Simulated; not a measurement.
HfB2: the effect of functional

HfB2:

```
Hf B
1.0
     3.16080    0.00000    0.00000
    -1.58040    2.73733    0.00000
     0.00000    0.00000    3.50305
Hf B
1 2
Cartesian
  0.0000 0.0000 0.0000
  1.5804 0.9124 1.7515
  0.0000 1.8249 1.7515
```

The cell isn't the ideal one: volume scaled by 1.02.

Alike in all runs:

- Program: an electronic-structure code
- Task: single point
- Potentials or basis: all-electron LAPW, scalar-relativistic
- Basis error allowed: 0.002 eV/atom
- k mesh: 10 × 10 × 8
- Occupations: fermi-dirac, width 0.05 eV
- Spin: no spin polarisation

| functional | cutoff | pressure (GPa) |
| --- | --- | --- |
| LDA | 260 eV (chosen from the basis error) | ? |
| PBEsol | 257 eV (chosen from the basis error) | -8.9 |
| r2SCAN | 257 eV (chosen from the basis error) | -5.5 |

What does the run with functional LDA give?

Pressure -14.6 GPa.

Timing: 3 timed runs behind this (inputs of 3 atoms) took 7.4 to 8.2 s of wall time each, on 2 threads of Arm Neoverse V1 or Arm Neoverse V2. The hosts were shared with other jobs. The program was a development build.
